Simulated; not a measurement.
Level of theory: DFT PBE, scalar-relativistic, plane waves, PAW. Settings: cutoff 420 eV, Γ-centred meshes spaced at most about 0.3 Å⁻¹, and about 0.25 Å⁻¹ or finer for metals (2π included), Gaussian smearing. No spin polarisation.

Each guess is relaxed in cell and atoms at zero pressure, on a coarse mesh first where it starts far from rest and then on a converged one. The steps can't lower the symmetry of the start, but it can rise. Energies are static (0 K, no zero-point motion).

Two unrelaxed guesses for SiS₂:

A.

Space group I-4 (No. 82). a = 6.120 Å, b = 6.120 Å, c = 8.654 Å, α = 90.00°, β = 90.00°, γ = 90.00°
```csv
atom,site,symmetry,x,y,z
Si,2a,-4..,0.0000,0.0000,0.0000
Si,2c,-4..,0.0000,0.5000,0.2500
S,8g,1,0.0422,0.2413,0.0984
```

B.

Space group P6_3/mmc (No. 194). a = 6.120 Å, b = 6.120 Å, c = 9.993 Å, α = 90.00°, β = 90.00°, γ = 120.00°
```json
{"atom": "Si", "site": "4f", "symmetry": "3m.", "x": "0.3333", "y": "0.6667", "z": "0.9375"}
{"atom": "S", "site": "6g", "symmetry": ".2/m.", "x": "0.0000", "y": "0.5000", "z": "0.0000"}
{"atom": "S", "site": "2d", "symmetry": "-6m2", "x": "0.3333", "y": "0.6667", "z": "0.7500"}
```

Question: Which guess leads to the lower structure, and by how much?

Answer: A ends lower, by 0.68 eV/atom. A: I-4 at 27.0 Å³/atom → I-42d at 23.2 Å³/atom; B: P6_3/mmc at 27.0 Å³/atom → P6_3/mmc at 39.0 Å³/atom. Counting S atoms around Si (those within 1.25 times the shortest such distance or 1.15 times the sum of covalent radii), the end of A and the end of B both have Si 4. End of A. Conventional cell: a = 5.656 Å, c = 8.704 Å. Around Si lie 4 S at 2.15 Å; S has 2 Si at 2.15 Å. End of B. Conventional cell: a = 6.919 Å, c = 11.288 Å. Si has 4 S at 2.12 Å; around S on a site of symmetry 2/m lie 2 Si at 2.12 Å; around S on a site of symmetry -6m2 lie 2 Si at 2.12 Å.

Ends held by symmetry can be saddle points. Neither end is the lowest form computed: that has space group Ibam (No. 72), is reached from a cell as deposited in COD and lies 51 meV/atom below the better end. Some structure types and database cells were kept out of the candidates from the start, so a known form may be missing.
